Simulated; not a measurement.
AlN: the effect of functional

AlN:

```xyz
4
Lattice="3.1741 0.0000 0.0000 -1.5870 2.7488 0.0000 0.0000 0.0000 5.0787" Properties=species:S:1:pos:R:3 pbc="T T T"
Al    1.5870    0.9163    2.5393
Al    0.0000    1.8325    0.0000
N     1.5870    0.9163    4.4692
N     0.0000    1.8325    1.9299
```

The cell isn't the ideal one: volume scaled by 1.06.

Alike in all runs:

| Item | Value |
| --- | --- |
| Program | unnamed code |
| Task | single point |
| Potentials or basis | all-electron LAPW, scalar-relativistic |
| Basis error allowed | 0.002 eV/atom |
| k mesh | 10 × 10 × 6 |
| Occupations | fermi-dirac, width 0.05 eV |
| Spin | no spin polarisation |

Question: One run gave: gap on the mesh 4.36 eV; pressure -11.6 GPa; largest force 0.08 eV/Å. Which functional did it use?
A. r2SCAN
B. LDA
C. PBEsol

Answer: A.

| functional | cutoff | gap on the mesh (eV) | pressure (GPa) | largest force (eV/Å) |
| --- | --- | --- | --- | --- |
| LDA | 332 eV (chosen from the basis error) | 3.73 | -14.6 | 0.08 |
| PBEsol | 331 eV (chosen from the basis error) | 3.64 | -10.4 | 0.09 |
| r2SCAN | 331 eV (chosen from the basis error) | 4.36 | -11.6 | 0.08 |

A k mesh can miss the band edges.

Wall time of the runs with 4 atoms in the input: PBEsol single point, 22 s; LDA single point, 24 s; r2SCAN single point, 25 s. They ran on 2 threads of AMD EPYC 7R43 (Zen 3). The times give a sense of scale, and aren't a controlled comparison. The hosts were shared, so the times are rough. The program was a development build.
